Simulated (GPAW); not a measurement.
# TiSe2 (P-3m1) in GPAW: settings compared

The runs below take TiSe2 through relaxation of cell and atoms, single point, with M06-L+D4, RPBE+D4, PBE.

The COD entry that gives the cell may itself be a prediction, so a difference from it is no test against experiment.

Program: GPAW 26.7.0. These are calculated values, not measurements. Logs are shortened: lines on timing, memory, paths and dates and some standing lists are left out, and cuts for length are marked. The log counts tension as positive stress, the text compression.

### 1 The structure

Symmetry: P-3m1, No. 164, trigonal system. The conventional cell has a = 3.536 Å, b = 3.536 Å, c = 6.004 Å, α = 90.00°, β = 90.00°, γ = 120.00°. Around Se (site symmetry 3m) lie 3 Ti at 2.55 Å. Ti (site symmetry -3m) is surrounded by 6 Se at 2.55 Å.

### 2 Relaxation of cell and atoms, M06-L+D4

run.py

```python
from ase.calculators.mixing import SumCalculator
from ase.filters import FrechetCellFilter
from ase.io import read, write
from ase.optimize import BFGS
from dftd4.ase import DFTD4
from gpaw import GPAW, PW

atoms = read('TiSe2.cif')

calc = GPAW(mode=PW(600),
            xc='M06-L',
            kpts={'size': (6, 6, 3), 'gamma': True},
            occupations={'name': 'fermi-dirac', 'width': 0.05},
            nbands=24,
            convergence={'density': 1e-05, 'energy': 1e-05},
            maxiter=150,
            txt='gpaw.txt')
atoms.calc = SumCalculator([calc, DFTD4(method='m06l')])
opt = BFGS(FrechetCellFilter(atoms), trajectory='relax.traj', logfile='-')
done = opt.run(fmax=0.01, steps=60)
calc.write('gs.gpw')
write('result.traj', atoms)
print('Converged:', done)
print('Cell:', atoms.cell.cellpar().round(4))
print('Volume:', round(atoms.get_volume(), 4))
print(atoms.get_scaled_positions().round(5))
```

TiSe2.cif

```cif
data_TiSe2
_cell_length_a 3.53600000
_cell_length_b 3.53600000
_cell_length_c 6.00400000
_cell_angle_alpha 90.00000000
_cell_angle_beta 90.00000000
_cell_angle_gamma 120.00000000
_space_group_name_H-M_alt 'P1'
_space_group_name_Hall 'P 1'
_space_group_IT_number 1
loop_
_space_group_symop_operation_xyz
'x,y,z'
loop_
_atom_site_label
_atom_site_type_symbol
_atom_site_symmetry_multiplicity
_atom_site_Wyckoff_symbol
_atom_site_fract_x
_atom_site_fract_y
_atom_site_fract_z
_atom_site_occupancy
Se1 Se 1 a 0.6666666667 0.3333333333 0.7448000000 1
Se2 Se 1 a 0.3333333333 0.6666666667 0.2552000000 1
Ti1 Ti 1 a 0.0000000000 0.0000000000 0.0000000000 1
```

Potentials or basis: GPAW PAW data sets (gpaw-data 1.2.1), pw.

Command:

```sh
$ OMP_NUM_THREADS=1 python run.py
```

gpaw.txt:

```text
__  _  _
 | _ |_)|_||  |
 |__||  | ||/\| - 26.7.0

Input parameters:
  mode=PW(ecut=600.0),
  convergence={'density': 1e-05, 'energy': 1e-05},
  kpts=MonkhorstPack(size=(6, 6, 3), gamma=True),
  maxiter=150,
  nbands=24,
  occupations=Occupations(name='fermi-dirac', width=0.05),
  xc=XC(name='M06-L')

Diagonalizing LCAO Hamiltonian
Converting LCAO to pw mode

            Se

         Se

       Ti

Atoms  # Å, Bohr magnetons
|   | symbol |         x |        y |        z |    initial magnetic moments |
|---|--------|-----------|----------|----------|-----------------------------|
| 0 |     Se |  1.768000 | 1.020755 | 4.471779 | ( 0.0000,  0.0000,  0.0000) |
| 1 |     Se | -0.000000 | 2.041511 | 1.532221 | ( 0.0000,  0.0000,  0.0000) |
| 2 |     Ti |  0.000000 | 0.000000 | 0.000000 | ( 0.0000,  0.0000,  0.0000) |

Unit cell  # Å
| periodic |         x |        y |        z |  lengths |     angles |
|----------|-----------|----------|----------|----------|------------|
|      yes |  3.536000 | 0.000000 | 0.000000 | 3.536000 |  90.000000 |
|      yes | -1.768000 | 3.062266 | 0.000000 | 3.536000 |  90.000000 |
|      yes |  0.000000 | 0.000000 | 6.004000 | 6.004000 | 120.000000 |

Number of symmetries: 12
Symmetry operations  # r_c * U_cc + t_c -> r_c
|    | kind |            matrix            |
|----|------|------------------------------|
|  0 |  σ   |  1, 1, 0,  0,-1, 0,  0, 0, 1 |
|  1 |  S6  |  1, 1, 0, -1, 0, 0,  0, 0,-1 |
|  2 |  E   |  1, 0, 0,  0, 1, 0,  0, 0, 1 |
|  3 |  C2  |  1, 0, 0, -1,-1, 0,  0, 0,-1 |
|  4 |  C2  |  0, 1, 0,  1, 0, 0,  0, 0,-1 |
|  5 |  C3  |  0, 1, 0, -1,-1, 0,  0, 0, 1 |
|  6 |  S6  |  0,-1, 0,  1, 1, 0,  0, 0,-1 |
|  7 |  σ   |  0,-1, 0, -1, 0, 0,  0, 0, 1 |
|  8 |  σ   | -1, 0, 0,  1, 1, 0,  0, 0, 1 |
|  9 |  i   | -1, 0, 0,  0,-1, 0,  0, 0,-1 |
| 10 |  C3  | -1,-1, 0,  1, 0, 0,  0, 0, 1 |
| 11 |  C2  | -1,-1, 0,  0, 1, 0,  0, 0,-1 |
[... 197 lines left out ...]
No gap
No difference between direct/indirect transitions

Stress tensor  # eV/Ang^3
|         x |         y |         z |
|-----------|-----------|-----------|
| -0.002579 | -0.000000 |  0.000000 |
|  0.000000 | -0.002579 |  0.000000 |
|  0.000000 |  0.000000 | -0.022700 |

Forces  # eV/Ang
|       x |        y |        z |
|---------|----------|----------|
| 0.00000 | -0.00000 | -0.32602 |  # Se   0
| 0.00000 | -0.00000 |  0.32602 |  # Se   1
| 0.00000 |  0.00000 |  0.00000 |  # Ti   2

Interpolating wave functions to new cell

            Se

         Se

       Ti

Atoms  # Å, Bohr magnetons
|   | symbol |         x |         y |        z |    initial magnetic moments |
|---|--------|-----------|-----------|----------|-----------------------------|
| 0 |     Se |  1.768014 |  1.020763 | 4.476416 | ( 0.0000,  0.0000,  0.0000) |
| 1 |     Se | -0.000000 |  2.041527 | 1.540053 | ( 0.0000,  0.0000,  0.0000) |
| 2 |     Ti |  0.000000 | -0.000000 | 0.000000 | ( 0.0000,  0.0000,  0.0000) |
[... 522 lines left out ...]
|          1 |       -29.244 |     2.000 |
|          2 |       -29.229 |     2.000 |
|          3 |       -29.226 |     2.000 |
|          4 |        -8.042 |     2.000 |
|          5 |        -6.647 |     2.000 |
[... 9 lines left out ...]
|         15 |         9.813 |     0.000 |
|         16 |         9.814 |     0.000 |
|        ... |               |           |
|         23 |        18.777 |     0.000 |

No gap
No difference between direct/indirect transitions

Stress tensor  # eV/Ang^3
|        x |         y |         z |
|----------|-----------|-----------|
| 0.004547 |  0.000000 |  0.000000 |
| 0.000000 |  0.004547 | -0.000000 |
| 0.000000 | -0.000000 | -0.005876 |

Forces  # eV/Ang
|        x |        y |        z |
|----------|----------|----------|
|  0.00000 | -0.00000 |  0.04697 |  # Se   0
| -0.00000 |  0.00000 | -0.04697 |  # Se   1
| -0.00000 | -0.00000 |  0.00000 |  # Ti   2

Interpolating wave functions to new cell

            Se

         Se

       Ti
[... 209 lines left out ...]
|          1 |       -29.236 |     2.000 |
|          2 |       -29.220 |     2.000 |
|          3 |       -29.217 |     2.000 |
|          4 |        -8.038 |     2.000 |
|          5 |        -6.648 |     2.000 |
[... 9 lines left out ...]
|         15 |         9.818 |     0.000 |
|         16 |         9.819 |     0.000 |
|        ... |               |           |
|         23 |        18.777 |     0.000 |

No gap
No difference between direct/indirect transitions

Stress tensor  # eV/Ang^3
|        x |         y |         z |
|----------|-----------|-----------|
| 0.004182 |  0.000000 |  0.000000 |
| 0.000000 |  0.004182 | -0.000000 |
| 0.000000 | -0.000000 | -0.005031 |

Forces  # eV/Ang
|        x |        y |        z |
|----------|----------|----------|
|  0.00000 | -0.00000 |  0.06378 |  # Se   0
| -0.00000 |  0.00000 | -0.06378 |  # Se   1
|  0.00000 | -0.00000 |  0.00000 |  # Ti   2

Diagonalizing LCAO Hamiltonian
Converting LCAO to pw mode

            Se

         Se

       Ti

Atoms  # Å, Bohr magnetons
|   | symbol |         x |         y |        z |    initial magnetic moments |
|---|--------|-----------|-----------|----------|-----------------------------|
| 0 |     Se |  1.752914 |  1.012045 | 4.529419 | ( 0.0000,  0.0000,  0.0000) |
| 1 |     Se | -0.000000 |  2.024090 | 1.581275 | ( 0.0000,  0.0000,  0.0000) |
| 2 |     Ti | -0.000000 | -0.000000 | 0.000000 | ( 0.0000,  0.0000,  0.0000) |

Unit cell  # Å
| periodic |         x |         y |         z |  lengths |     angles |
|----------|-----------|-----------|-----------|----------|------------|
|      yes |  3.505827 | -0.000000 |  0.000000 | 3.505827 |  90.000000 |
|      yes | -1.752914 |  3.036135 | -0.000000 | 3.505827 |  90.000000 |
|      yes |  0.000000 | -0.000000 |  6.110694 | 6.110694 | 120.000000 |
[... 132 lines left out ...]
xc functional:
  name: M06-L with 2 nearest neighbor stencil

convergence criteria:
- Maximum integral of absolute [dens]ity change: 1e-05 electrons / valence electron
- Maximum [total energy] change in last 3 cyles: 1e-05 eV / valence electron
- Maximum integral of absolute [eigenst]ate change: 4e-08 eV^2 / valence electron
maximum number of iterations: 150

SCF iterations
|iter     | |      energy | eigst |  dens |
|---------|-|-------------|-------|-------|
|iter:   1| |-1428.464220 | +3.92 |       |
|iter:   2| | -561.316731 | +4.24 | -0.29 |
|iter:   3| |  266.499010 | +3.90 | -0.86 |
|iter:   4| |  589.313368 | +2.16 | -0.88 |
|iter:   5| |  196.483939 | +1.17 | -0.95 |
|iter:   6| |  -45.582337 | +0.78 | -0.54 |
|iter:   7| |  -35.377263 | -0.13 | -0.79 |
|iter:   8| |  -34.902556 | -1.42 | -1.03 |
|iter:   9| |  -33.250177 | -0.55 | -1.07 |
|iter:  10| |  -34.371649 | -1.46 | -1.21 |
|iter:  11| |  -33.354607 | -0.94 | -1.11 |
|iter:  12| |  -33.709036 | -2.28 | -1.39 |
|iter:  13| |  -33.730475 | -2.58 | -1.54 |
|iter:  14| |  -34.254074 | -1.64 | -1.51 |
|iter:  15| |  -35.073135 | -2.01 | -1.54 |
|iter:  16| |  -34.970422 | -2.48 | -1.60 |
|iter:  17| |  -34.980838 | -2.86 | -2.16 |
|iter:  18| |  -34.982427 | -3.81 | -2.88 |
|iter:  19| |  -34.982840 | -4.36 | -3.12 |
|iter:  20| |  -34.983007 | -4.80 | -3.57 |
|iter:  21| |  -34.983094 | -5.15 | -4.03 |
|iter:  22| |  -34.982986c| -5.86 | -4.25 |
|iter:  23| |  -34.983018c| -5.90 | -4.49 |
|iter:  24| |  -34.982991c| -6.55 | -4.67 |
|iter:  25| |  -34.982991c| -7.35 | -5.14c|
|iter:  26| |  -34.982991c| -7.39 | -5.26c|
|iter:  27| |  -34.982991c| -8.07c| -5.71c|
[... 731 lines left out ...]
SCF iterations
|iter     | |      energy | eigst |  dens |
|---------|-|-------------|-------|-------|
|iter:   1| | 3222.523199 | +4.52 |       |
|iter:   2| |  -21.617826 | +2.05 | -0.19 |
|iter:   3| |  -39.254923 | +1.02 | -0.79 |
|iter:   4| |  -36.157480 | -0.87 | -0.59 |
|iter:   5| |  -34.912332 | -1.26 | -0.84 |
|iter:   6| |  -34.904071 | -1.51 | -1.31 |
|iter:   7| |  -34.956031 | -2.40 | -1.58 |
|iter:   8| |  -34.895477 | -2.45 | -1.59 |
|iter:   9| |  -34.897211 | -2.71 | -1.72 |
|iter:  10| |  -34.856873 | -2.56 | -1.74 |
[... 63 further cycles ...]
|iter:  74| |  -34.983868 | -2.77 | -2.38 |
|iter:  75| |  -34.986072 | -3.65 | -2.87 |
|iter:  76| |  -34.984449 | -3.90 | -3.18 |
|iter:  77| |  -34.983371 | -4.24 | -3.45 |
|iter:  78| |  -34.983461 | -4.70 | -3.70 |
|iter:  79| |  -34.983217 | -5.09 | -3.97 |
|iter:  80| |  -34.983198 | -5.77 | -4.22 |
|iter:  81| |  -34.983194c| -6.41 | -4.43 |
|iter:  82| |  -34.983193c| -7.46c| -4.75 |
|iter:  83| |  -34.983192c| -7.90c| -5.06c|

Converged in 83 steps
Energy contributions relative to reference atoms: (reference = -155431.078543)

Energy contributions:
  Kinetic:          28.884350
  Coulomb:         -31.132497
  Zero:              1.410299
  External:          0.000000
  Xc:              -34.140982
  Entropy:          -0.008725
  Spinorbit:         0.000000
  ----------------------------
  Free energy:     -34.987555
  Extrapolated:    -34.983192

dipole moment: (-5.583667, -9.671511, -19.543001)  # |e|*Ang
[... 1048 lines left out ...]
Stress tensor  # eV/Ang^3
|         x |         y |         z |
|-----------|-----------|-----------|
| -0.002488 |  0.000021 | -0.000053 |
|  0.000021 | -0.002465 |  0.000031 |
| -0.000053 |  0.000031 | -0.002573 |

Forces  # eV/Ang
|        x |        y |        z |
|----------|----------|----------|
| -0.00050 |  0.00029 | -0.00320 |  # Se   0
|  0.00050 | -0.00029 |  0.00320 |  # Se   1
|  0.00000 |  0.00000 |  0.00000 |  # Ti   2

# Writing to gs.gpw (mode='')
```

Wall time 25 min (1 thread of Intel Xeon 6975P-C (Granite Rapids), shared host); peak memory 1.4 GiB.

What came out:

```
Free energy                            : -35.1696 eV
Relaxed volume                         : 21.84 Å³/atom
Relaxed cell                           : a = 3.502 Å, b = 3.502 Å, c = 6.169 Å, α = 90.00°, β = 90.00°, γ = 120.00°
Space group after relaxing (to 0.05 Å) : P-3m1 (No. 164)
Energy gained by relaxing              : 7.3 meV/atom
Ionic steps                            : 12
Pressure after relaxing                : 0.0 GPa
Band gap on the k mesh                 : none (metal or under the smearing width)
Dispersion energy per atom             : -0.059 eV
```

Forces on the atoms (eV/Å):
```
Se   0.000  0.000 -0.002
Se   0.000  0.000  0.002
Ti   0.000  0.000  0.000
```

The path:
| step | energy change (eV) | largest force (eV/Å) | pressure (GPa) | volume (Å³) |
| --- | --- | --- | --- | --- |
| 1 | 0.0000 | 0.3248 | 1.08 | 65.01 |
| 2 | -0.0059 | 0.2330 | 0.65 | 65.15 |
| 3 | -0.0152 | 0.0482 | -0.57 | 65.51 |
| 4 | -0.0160 | 0.0650 | -0.58 | 65.48 |
| 5 | -0.0181 | 0.0957 | -0.13 | 65.04 |
| 6 | -0.0181 | 0.0585 | 0.16 | 64.91 |
| 7 | -0.0183 | 0.0275 | 0.31 | 64.88 |
| 8 | -0.0186 | 0.0055 | 0.38 | 64.92 |
| 9 | -0.0198 | 0.0266 | 0.39 | 65.10 |
| 10 | -0.0212 | 0.0321 | 0.25 | 65.34 |
| 11 | -0.0217 | 0.0136 | 0.07 | 65.51 |
| 12 | -0.0219 | 0.0022 | 0.00 | 65.53 |

Final structure:
```cif
data_structure
_symmetry_space_group_name_H-M 'P 1'
_symmetry_Int_Tables_number 1
_cell_length_a 3.5022
_cell_length_b 3.5022
_cell_length_c 6.1694
_cell_angle_alpha 90.001
_cell_angle_beta 89.999
_cell_angle_gamma 119.995
_cell_volume 65.53
loop_
_atom_site_label
_atom_site_type_symbol
_atom_site_fract_x
_atom_site_fract_y
_atom_site_fract_z
_atom_site_occupancy
Se1 Se 0.66673 0.33327 0.74414 1
Se2 Se 0.33327 0.66673 0.25586 1
Ti1 Ti 0.00000 0.00000 0.00000 1
```

Levels at points of the mesh, in eV from the Fermi level:
```csv
k point,band 9,band 10,band 11,band 12,band 13,band 14,band 15,band 16
"(0.00, 0.00, 0.00)",-2.16,-0.08,0.57,0.57,0.63,0.64,0.67,3.55
"(0.50, 0.00, 0.00)",-2.82,-2.76,-2.25,-1.27,0.12,1.55,1.94,3.36
"(0.50, 0.50, 0.00)",-2.82,-2.76,-2.24,-1.27,0.12,1.55,1.94,3.36
```

Caveat: the real-space grid changes only in steps as the cell moves; the PAW data sets were made with another functional, which shifts forces and pressure a little. Zero-point motion and thermal expansion aren't in these numbers.

### 3 Relaxation of cell and atoms, RPBE+D4

run.py

```python
from ase import Atoms
from ase.calculators.mixing import SumCalculator
from ase.filters import FrechetCellFilter
from ase.io import write
from ase.optimize import BFGS
from dftd4.ase import DFTD4
from gpaw import GPAW, PW

atoms = Atoms(['Se', 'Se', 'Ti'],
              cell=[[3.536, 0.0, 0.0],
                    [-1.768, 3.0622658278, 0.0],
                    [0.0, 0.0, 6.004]],
              scaled_positions=[[0.6666666667, 0.3333333333, 0.7448],
                                [0.3333333333, 0.6666666667, 0.2552],
                                [0.0, 0.0, 0.0]],
              pbc=True)

calc = GPAW(mode=PW(600),
            xc='RPBE',
            kpts={'size': (6, 6, 3), 'gamma': True},
            occupations={'name': 'fermi-dirac', 'width': 0.05},
            nbands=24,
            convergence={'density': 1e-05, 'energy': 1e-05},
            maxiter=150,
            txt='gpaw.txt')
atoms.calc = SumCalculator([calc, DFTD4(method='rpbe')])
opt = BFGS(FrechetCellFilter(atoms), trajectory='relax.traj', logfile='-')
done = opt.run(fmax=0.02, steps=60)
calc.write('gs.gpw')
write('result.traj', atoms)
print('Converged:', done)
print('Cell:', atoms.cell.cellpar().round(4))
print('Volume:', round(atoms.get_volume(), 4))
print(atoms.get_scaled_positions().round(5))
```

Potentials or basis: the program's PAW data sets (release 1.2.1) made for this functional, pw.

Command:

```sh
$ OMP_NUM_THREADS=1 python run.py
```

Wall time 2.1 min (1 thread of Intel Xeon 6975P-C (Granite Rapids), shared host); peak memory 0.24 GiB.

The run converged. Its results:

```yaml
Free_energy: -17.8954 eV
Relaxed_volume: 20.44 Å³/atom
Relaxed_cell: a = 3.477 Å, b = 3.477 Å, c = 5.859 Å, α = 90.00°, β = 90.00°, γ = 120.00°
Space_group_after_relaxing_to_0.05_Å: P-3m1 (No. 164)
Energy_gained_by_relaxing: 8.4 meV/atom
Ionic_steps: 10
Pressure_after_relaxing: 0.0 GPa
Largest_force_after_relaxing: 0.019 eV/Å
Band_gap_on_the_k_mesh: none (metal or under the smearing width)
Dispersion_energy_per_atom: -0.719 eV
```

Forces in eV/Å, atoms in the order of the input:
```
Se   0.000  0.000  0.019
Se   0.000  0.000 -0.019
Ti   0.000  0.000  0.000
```

Stress tensor (GPa, compression positive):
```
 0.01  0.00  0.00
 0.00  0.01  0.00
 0.00  0.00 -0.12
```

Step by step:
| step | energy change (eV) | largest force (eV/Å) | pressure (GPa) | volume (Å³) |
| --- | --- | --- | --- | --- |
| 1 | 0.0000 | 0.1935 | -1.61 | 65.01 |
| 2 | -0.0033 | 0.1863 | -1.50 | 64.81 |
| 3 | -0.0214 | 0.0548 | 0.14 | 62.10 |
| 4 | -0.0220 | 0.0563 | -0.02 | 62.26 |
| 5 | -0.0230 | 0.0423 | -0.25 | 62.39 |
| 6 | -0.0242 | 0.0018 | -0.55 | 62.38 |
| 7 | -0.0249 | 0.0453 | -0.66 | 62.09 |
| 8 | -0.0250 | 0.0639 | -0.49 | 61.69 |
| 9 | -0.0249 | 0.0470 | -0.22 | 61.42 |
| 10 | -0.0251 | 0.0185 | -0.03 | 61.33 |

Final structure:
```xyz
3
Lattice="3.4766 0.0000 0.0000 -1.7383 3.0108 0.0000 0.0000 0.0000 5.8590" Properties=species:S:1:pos:R:3 pbc="T T T"
Se    1.7383    1.0036    4.2971
Se    0.0000    2.0072    1.5619
Ti    0.0000    0.0000    0.0000
```

Levels at points of the mesh, in eV from the Fermi level:
| k point | band 10 | band 11 | band 12 | band 13 | band 14 | band 15 |
| --- | --- | --- | --- | --- | --- | --- |
| (0.00, 0.00, 0.00) | 0.39 | 0.59 | 0.59 | 0.62 | 0.64 | 0.64 |
| (0.50, 0.00, 0.00) | -2.83 | -2.19 | -1.39 | 0.10 | 1.56 | 1.98 |
| (0.50, 0.50, 0.00) | -2.83 | -2.19 | -1.39 | 0.10 | 1.56 | 1.98 |

Caveat: the real-space grid changes only in steps as the cell moves.

### 4 Single point, PBE

run.py

```python
from ase.dft.bandgap import bandgap
from ase.io import read, write
from ase.units import GPa
from gpaw import GPAW, PW

atoms = read('TiSe2.cif')

calc = GPAW(mode=PW(400),
            xc='PBE',
            kpts={'size': (6, 6, 3), 'gamma': True},
            occupations={'name': 'fermi-dirac', 'width': 0.05},
            nbands=24,
            convergence={'density': 1e-05, 'energy': 1e-05},
            maxiter=100,
            txt='gpaw.txt')
atoms.calc = calc
energy = atoms.get_potential_energy()
forces = atoms.get_forces()
stress = atoms.get_stress()
calc.write('gs.gpw')
write('result.traj', atoms)
print(f'Energy: {energy:.6f} eV')
print('Forces (eV/A):')
print(forces.round(4))
print('Stress (GPa):', (stress / GPa).round(3))
print('Fermi level:', round(calc.get_fermi_level(), 4), 'eV')
print(f'Gap: {bandgap(calc)[0]:.4f} eV, direct: {bandgap(calc, direct=True)[0]:.4f} eV')
```

TiSe2.cif

```cif
data_TiSe2
_cell_length_a 3.53600000
_cell_length_b 3.53600000
_cell_length_c 6.00400000
_cell_angle_alpha 90.00000000
_cell_angle_beta 90.00000000
_cell_angle_gamma 120.00000000
_space_group_name_H-M_alt 'P-3m1'
_space_group_name_Hall '-P 3 2"'
_space_group_IT_number 164
loop_
_space_group_symop_operation_xyz
'x,y,z'
'-x,-y,-z'
'-y,x-y,z'
'y,-x+y,-z'
'-x+y,-x,z'
'x-y,x,-z'
'y,x,-z'
'-y,-x,z'
'x-y,-y,-z'
'-x+y,y,z'
'-x,-x+y,-z'
'x,x-y,z'
loop_
_atom_site_label
_atom_site_type_symbol
_atom_site_symmetry_multiplicity
_atom_site_Wyckoff_symbol
_atom_site_fract_x
_atom_site_fract_y
_atom_site_fract_z
_atom_site_occupancy
Se1 Se 2 d 0.6666666667 0.3333333333 0.7448000000 1
Ti1 Ti 1 a 0.0000000000 0.0000000000 0.0000000000 1
```

Potentials or basis: GPAW PAW data sets (gpaw-data 1.2.1), pw.

Command:

```sh
$ OMP_NUM_THREADS=1 python run.py
```

It took 7.3 s on 1 thread of Intel Xeon 6975P-C (Granite Rapids), shared host; peak memory 0.15 GiB.

The run converged, but some of its settings lie outside the range that counts as converged, so its numbers aren't taken as properties of the crystal.

What came out:

```
Free energy            : -16.9028 eV
Pressure               : 1.0 GPa
Largest force          : 0.129 eV/Å
Band gap on the k mesh : none (metal or under the smearing width)
```

Caveat: the cutoff is short for stress and forces, so pressures can be off by a GPa or more; this functional lacks dispersion, which binds the layers, so the pressure and a relaxed spacing across them are unreliable.
